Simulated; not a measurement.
Input and command of a calculation (plane waves; scalar-relativistic PAW potentials unless the input names others):

```yaml
crystal:
  lattice:
    - [3.0780369057, -2.9e-09, 0.0]
    - [-1.5390184503, 2.6656581556, 0.0]
    - [0.0, 0.0, 10.0756978007]
  atoms:
    - { symbol: Si, position: [0.6666666667, 0.3333333333, 0.9378298189] }
    - { symbol: Si, position: [0.3333333333, 0.6666666667, 0.4378298189] }
    - { symbol: Si, position: [0.0, 0.0, 0.687897774] }
    - { symbol: Si, position: [0.0, 0.0, 0.187897774] }
    - { symbol: C, position: [0.6666666667, 0.3333333333, 0.7498180172] }
    - { symbol: C, position: [0.3333333333, 0.6666666667, 0.2498180172] }
    - { symbol: C, position: [0.0, 0.0, 0.50045339] }
    - { symbol: C, position: [0.0, 0.0, 0.00045339] }
basis:
  ecutwfc: 420
kpoints:
  mp_grid: { grid: [1, 1, 1] }
hamiltonian:
  xc: pbesol
scf:
  occupations: { method: gaussian, width: 0.02 }
  max_iter: 100
output:
  forces: true
  eigenvalues: true
  stress: true
```

```bash
dft run input.yaml --threads 4 --pin off --max-ram 8192MiB --backend cpu --events-out ev --progress --plain --runs-dir out
```

Abridged log:
```
Basis set: ecut = 420 eV, 1605 PW (Γ), exchange–correlation on 48×48×144 points (8 copies of the dense FFT grid, shifted against one another)
Bands: 24, of which v1, the nominal top of the filled ones, is band 16 counted from 1 (15 counted from 0)
Symmetry: 12 space group operations
k-points: 1
SCF iter   1: F=—  HF=-3440.092582 eV  |F-HF|=—  |Δ(HF+E_count)|=         —  Δρ=9.99e-2  dr2=7.03e0  ethr=1.77e-3  ⟨swp⟩=6.0  Hψ=134  notcnv=0
SCF iter   2: F=—  HF=-3438.038448 eV  |F-HF|=—  |Δ(HF+E_count)|=    2.05e0  Δρ=3.34e-2  dr2=3.97e-1  ethr=1.77e-3  ⟨swp⟩=3.0  Hψ=56  notcnv=0  defer=3
SCF iter   3: F=—  HF=-3438.034578 eV  |F-HF|=—  |Δ(HF+E_count)|=   3.87e-3  Δρ=1.29e-2  dr2=6.09e-2  ethr=1.24e-3  ⟨swp⟩=2.0  Hψ=26  notcnv=0  defer=3
SCF iter   4: F=—  HF=-3438.045635 eV  |F-HF|=—  |Δ(HF+E_count)|=   1.11e-2  Δρ=8.73e-4  dr2=1.08e-3  ethr=1.90e-4  ⟨swp⟩=3.0  Hψ=42  notcnv=0  defer=3
SCF iter   5: F=—  HF=-3438.045497 eV  |F-HF|=—  |Δ(HF+E_count)|=   1.38e-4  Δρ=4.03e-4  dr2=1.74e-4  ethr=3.37e-6  ⟨swp⟩=2.0  Hψ=34  notcnv=0
automatic band count: iteration 5 solves 21 bands in place of 24: the levels show a gap, and the empty bands left out lie too high to hold charge; the band table lists the bands solved (type scf.n_extra_bands for more)
SCF iter   6: F=—  HF=-3438.045493 eV  |F-HF|=—  |Δ(HF+E_count)|=   3.74e-6  Δρ=1.07e-4  dr2=1.13e-5  ethr=5.44e-7  ⟨swp⟩=3.0  Hψ=38  notcnv=0
SCF iter   7: F=—  HF=-3438.045455 eV  |F-HF|=—  |Δ(HF+E_count)|=   3.79e-5  Δρ=2.54e-5  dr2=4.13e-7  ethr=3.52e-8  ⟨swp⟩=3.0  Hψ=44  notcnv=0
SCF iter   8: F=-3438.045455 eV  HF=-3438.045455 eV  |F-HF|=1.63e-8  |Δ(HF+E_count)|=   1.40e-7  Δρ=6.95e-6  dr2=3.60e-8  ethr=3.13e-10  ⟨swp⟩=7.0  Hψ=109  notcnv=0
SCF 1 converged in 8 iterations: F = -3438.045455 eV  dr2 = 3.60e-8
SCF converged after 8 iterations
Free energy (F): -3438.045455 eV
Harris-Foulkes:  -3438.045455 eV  (|F-HF|=1.63e-8)
Internal energy: -3438.045455 eV  (E = F + TS)
E sigma→0 (E₀):  -3438.045455 eV
Fermi energy:    12.877330 eV
--- Forces (eV/Å), atoms counted from 1 ---
  atom   1  Si     0.00000000     0.00000000     2.01835087
  atom   2  Si     0.00000000     0.00000000     2.01835087
  atom   3  Si     0.00000000     0.00000000     1.84794288
  atom   4  Si     0.00000000     0.00000000     1.84794288
  atom   5  C      0.00000000     0.00000000    -1.98407778
  atom   6  C      0.00000000     0.00000000    -1.98407778
  atom   7  C      0.00000000     0.00000000    -1.88227825
  atom   8  C      0.00000000     0.00000000    -1.88227825
--- Stress (GPa, compression-positive) ---
       26.238610       0.000000       0.000000
        0.000000      26.238610       0.000000
        0.000000       0.000000      19.300590
  P = ⅓ Tr σ = 23.9259 GPa (239.259 kbar)
```

Q: What should be changed?

A: The fault is one k-point for a small cell (kpoints.mp_grid.grid: [12, 12, 4] → [1, 1, 1], the first being the value of the sound run). Setting it back cures it. The run converged all the same, with an energy at zero smearing 4.6 eV/atom above the reference's, pressure 23.93 GPa, largest force 2.018 eV/Å, gap on the mesh 4.22 eV, so convergence alone doesn't show that an input is right. A reference run on usual settings, whose relaxation ended at this geometry, converged, and the end of its own relaxation has pressure 0.01 GPa, largest force 0.005 eV/Å, gap on the mesh 2.12 eV.

It took 0.89 s on 4 threads of Intel(R) Xeon(R) Processor @ 2.50GHz (Skylake/Cascade Lake), with other jobs on the host, peak memory 0.31 GiB.